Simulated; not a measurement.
## SCF questions for TiO2

TiO2 is taken as a measured crystal structure (space group P4_2/mnm), 6 atoms in the cell. Source: COD entry 4102355; the sample's temperature and pressure aren't taken into account, and it need not be the stable phase.

```
Ti O
1.0
     4.58878    0.00000    0.00000
     0.00000    4.58878    0.00000
     0.00000    0.00000    2.95756
Ti O
2 4
Direct
  0.00000 0.00000 0.00000
  0.50000 0.50000 0.50000
  0.30233 0.30233 0.00000
  0.19767 0.80233 0.50000
  0.69767 0.69767 0.00000
  0.80233 0.19767 0.50000
```

Site labels below count the atoms in this order, from 1.

Theory: DFT, r2SCAN+U, PAW, plane waves, scalar-relativistic.

```yaml
Hubbard_term_Dudarev_form: U − J = 3 eV on Ti d, on Löwdin-orthonormalised all-electron atomic orbitals
Plane-wave_cutoff: 500 eV
k-point_mesh: 5×5×7 (Γ-centred)
Occupations: Gaussian smearing, 0.05 eV
Spin: collinear, starting moments Ti1 1.00, Ti2 -1.00 μB
```

The starting density is a sum of atomic densities. β is the mixing step of the charge; the magnetisation has a step of its own, which the program sets unless it is named.

Only one magnetic start was run, with no search, so the state need not be the lowest.

Default run: converged in 17 iterations, non-magnetic, a gap of 2.52 eV on the k-mesh. The search for lower states is off, and runs that name a mixer don't switch to direct minimisation.

**Question.** What happens with linear mixing, β 0.3, no preconditioner (limit 50 iterations)?

**Answer.** Converged in 40 iterations: the same free energy.

**Question.** Outcome with Broyden, β 0.3, history 3, no preconditioner (limit 50 iterations)?

**Answer.** Converged in 22 iterations: the same free energy.

**Question.** Outcome with cutoff in an unknown unit?

**Answer.** Input refused. YAML parse error: error: line 20 column 12: unknown unit factor `ev/atom` [...]

**Question.** Rank these settings by the iterations they needed, fewest first.
A. Broyden, β 0.3, history 3, no preconditioner
B. Broyden, β 0.3, history 8, no preconditioner
C. linear mixing, β 0.3, no preconditioner
D. Broyden, β 0.9, history 4, no preconditioner
E. Broyden, β 0.5, preconditioner Resta

**Answer.** E (14), D (17), B (19), A (22), C (40).

Launched as:
```sh
dft run input.yaml --threads 2 --pin off --max-ram 5120MiB --backend cpu --events-out ev --progress --plain --runs-dir out
```

Machine: 2 threads of AMD EPYC 9R45 96-Core Processor (Zen 5), with other jobs on the host.

**Question.** Estimate the wall time and peak memory of the default run on this machine.

**Answer.** 6.6 s, 0.7 GiB (17 iterations, 36 k-points after symmetry).
